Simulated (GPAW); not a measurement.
The system is Sn2Pt.

```xyz
3
Lattice="0.0000 3.2125 3.2125 3.2125 0.0000 3.2125 3.2125 3.2125 0.0000" Properties=species:S:1:pos:R:3 pbc="T T T"
Pt    0.0000    0.0000    0.0000
Sn    4.8187    4.8187    4.8187
Sn    1.6062    1.6062    1.6062
```

Base run:

| Property | Result |
| --- | --- |
| Program | GPAW 26.7.0 |
| Functional | PBEsol |
| Potentials or basis | PAW data sets generated in the run's folder for this functional |
| Cutoff | 600 eV |
| Basis | pw |
| k mesh | 7 × 7 × 7 |
| Occupations | fermi-dirac, width 0.05 eV |
| Spin | no spin polarisation |

Its results: pressure 1.3 GPa.

Question: The run is repeated on the same cell with these changes: functional from PBEsol to LDA; potentials or basis from PAW data sets generated in the run's folder for this functional to the program's PAW data sets (release 1.2.1) made for this functional. What comes out?

Answer: Pressure -1.4 GPa.

Wall time of the runs with 3 atoms in the input: LDA band structure, 2.5 min; PBEsol band structure, 2.5 min. They ran on one thread of Arm Neoverse V2. Each time covers all that its run computed. The hosts were shared with other jobs.
